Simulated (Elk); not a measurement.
KBr:

```xyz
2
Lattice="0.0000 3.3000 3.3000 3.3000 0.0000 3.3000 3.3000 3.3000 0.0000" Properties=species:S:1:pos:R:3 pbc="T T T"
Br    3.3000    3.3000    3.3000
K     0.0000    0.0000    0.0000
```

Base run:

* Program: Elk 11.2.3 (patched build)
* Functional: LDA
* Potentials or basis: APW+lo
* rgkmax: 8
* k mesh: 7 × 7 × 7
* Occupations: fermi-dirac, width 0.05 eV
* Spin: no spin polarisation

Its results: band gap on the k mesh 4.04 eV, direct.

After a change of settings the same cell gave: band gap on the k mesh 6.96 eV, direct. Which change was it?
A. functional from LDA to PBEsol
B. functional from LDA to TB-mBJ
C. functional from LDA to PBE

B.

Caveats: this is a model potential without an energy functional, so only levels have meaning (some runs).

Timing: 4 timed runs behind this (inputs of 2 atoms) needed 13 to 68 s of wall time each, on 2 threads of Arm Neoverse V1. The hosts were shared with other jobs, which can slow a run.
